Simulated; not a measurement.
A calculation with the unnamed code. Plane-wave DFT: natural occupations of the f shells on orthogonalised atomic orbitals at the end of the run, rising, by spin; atoms or cell relaxed as the task says.

```
cell
1.0
    -2.7663    4.7913   -3.6842
     2.7663   -4.7913   -3.6842
    -8.2988   -4.7913    0.0000
Gd Rh Si
4 12 8
Direct
  0.2500 0.7500 0.5000
  0.7500 0.2500 0.5000
  0.5000 0.5000 0.0000
  0.0000 0.0000 0.0000
  0.8750 0.6250 0.2500
  0.3750 0.1250 0.2500
  0.1250 0.3750 0.7500
  0.6250 0.8750 0.7500
  0.0000 0.5000 0.0000
  0.5000 0.0000 0.0000
  0.2500 0.2500 0.5000
  0.7500 0.7500 0.5000
  0.1250 0.3750 0.2500
  0.6250 0.8750 0.2500
  0.3750 0.1250 0.7500
  0.8750 0.6250 0.7500
  0.2500 0.7500 0.1667
  0.7500 0.2500 0.1667
  0.5000 0.5000 0.6667
  0.0000 0.0000 0.6667
  0.5000 0.5000 0.3333
  0.0000 0.0000 0.3333
  0.7500 0.2500 0.8333
  0.2500 0.7500 0.8333
```

Starting moments (μB): Gd number 1 7.67, Gd number 2 7.67, Gd number 3 7.67, Gd number 4 7.67; others 0.

| quantity | value |
| --- | --- |
| cell charge | 0 e |
| spin | collinear |
| scf start | atoms |
| lower state search | off |
| functional | PBE |
| wave cutoff | 420 eV |
| k mesh | 4, 4, 2 |
| k shift | 0, 0, 0 mesh steps |
| gaussian smearing | 0.05 eV |
| task | single point |

Q: How are the f shells occupied at the end?

A: 

```json
{"shell atom": "1", "shell element": "Gd", "shell spin": "up", "shell occupation 1 (e)": "1", "shell occupation 2 (e)": "1", "shell occupation 3 (e)": "1", "shell occupation 4 (e)": "1", "shell occupation 5 (e)": "1", "shell occupation 6 (e)": "1", "shell occupation 7 (e)": "1"}
{"shell atom": "1", "shell element": "Gd", "shell spin": "down", "shell occupation 1 (e)": "0.01", "shell occupation 2 (e)": "0.01", "shell occupation 3 (e)": "0.01", "shell occupation 4 (e)": "0.01", "shell occupation 5 (e)": "0.03", "shell occupation 6 (e)": "0.03", "shell occupation 7 (e)": "0.04"}
{"shell atom": "2", "shell element": "Gd", "shell spin": "up", "shell occupation 1 (e)": "1", "shell occupation 2 (e)": "1", "shell occupation 3 (e)": "1", "shell occupation 4 (e)": "1", "shell occupation 5 (e)": "1", "shell occupation 6 (e)": "1", "shell occupation 7 (e)": "1"}
{"shell atom": "2", "shell element": "Gd", "shell spin": "down", "shell occupation 1 (e)": "0.01", "shell occupation 2 (e)": "0.01", "shell occupation 3 (e)": "0.01", "shell occupation 4 (e)": "0.01", "shell occupation 5 (e)": "0.03", "shell occupation 6 (e)": "0.03", "shell occupation 7 (e)": "0.04"}
{"shell atom": "3", "shell element": "Gd", "shell spin": "up", "shell occupation 1 (e)": "1", "shell occupation 2 (e)": "1", "shell occupation 3 (e)": "1", "shell occupation 4 (e)": "1", "shell occupation 5 (e)": "1", "shell occupation 6 (e)": "1", "shell occupation 7 (e)": "1"}
{"shell atom": "3", "shell element": "Gd", "shell spin": "down", "shell occupation 1 (e)": "0.01", "shell occupation 2 (e)": "0.01", "shell occupation 3 (e)": "0.01", "shell occupation 4 (e)": "0.01", "shell occupation 5 (e)": "0.03", "shell occupation 6 (e)": "0.03", "shell occupation 7 (e)": "0.04"}
{"shell atom": "4", "shell element": "Gd", "shell spin": "up", "shell occupation 1 (e)": "1", "shell occupation 2 (e)": "1", "shell occupation 3 (e)": "1", "shell occupation 4 (e)": "1", "shell occupation 5 (e)": "1", "shell occupation 6 (e)": "1", "shell occupation 7 (e)": "1"}
{"shell atom": "4", "shell element": "Gd", "shell spin": "down", "shell occupation 1 (e)": "0.01", "shell occupation 2 (e)": "0.01", "shell occupation 3 (e)": "0.01", "shell occupation 4 (e)": "0.01", "shell occupation 5 (e)": "0.03", "shell occupation 6 (e)": "0.03", "shell occupation 7 (e)": "0.04"}
```

Caveats: Gd without a U keeps its half-filled shell, but its 4f levels lie too near the Fermi level; occupations loosely converged; open f or d shells may hold a state above the lowest.

Time and hardware: the PBE single point behind this (24 atoms in its input) needed 54 s of wall time on 8 threads of Arm Neoverse V1, with a peak memory of 3.8 GiB. The command was `dft run input.yaml --threads 8 --pin off --max-ram 14336MiB --backend cpu --events-out ev --progress --plain --runs-dir out`. The host was shared, so the time is rough. The program was a development build.
